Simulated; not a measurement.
InHg under changes of volume

One of the cells (24.344 Å³/atom); the others are scaled copies at fixed shape and fractional positions:

```
CELL_PARAMETERS angstrom
1.79600 1.03692 4.35733
-1.79600 1.03692 4.35733
0.00000 -2.07384 4.35733
ATOMIC_POSITIONS crystal
Hg 0.00000 0.00000 0.00000
In 0.50000 0.50000 0.50000
```

* Program: an electronic-structure code
* Functional: PBE
* Potentials or basis: built-in PAW
* Cutoff: 420 eV (not typed: the program's choice for these potentials)
* k mesh: 9 × 9 × 9
* Occupations: fermi-dirac, width 0.05 eV
* Spin: no spin polarisation

```tsv
volume (Å³/atom)	energy over the lowest point (meV/atom)	pressure (GPa)
22.883	?	?
23.370	61.59	6.8
23.857	43.02	5.5
24.344	27.84	4.5
24.831	15.77	3.5
25.318	6.59	2.6
25.805	0.00	1.8
```

Question: What does the run at 22.883 Å³/atom give?

Answer: Energy over the lowest point 84.28 meV/atom; pressure 8.2 GPa.

Worked out: A Birch-Murnaghan fit of order 3 (a polynomial in V^(-2/3)) to the other rows has no minimum within the range. It gives 83.88 meV/atom at 22.883 Å³/atom, against the run's 84.28, and -dE/dV = 8.0 GPa, against 8.2.

Energies are extrapolated to zero smearing.

Timing: 7 timed runs behind this (PBE single point; inputs of 2 atoms) took 2 to 3.3 s of wall time each (median 2.4 s), on 2 threads of Arm Neoverse V1. Launch command: `dft run input.yaml --threads 2 --pin off --max-ram 5120MiB --backend cpu --events-out ev --progress --plain --runs-dir out`. The hosts were shared, so the times are rough. The program was a development build.
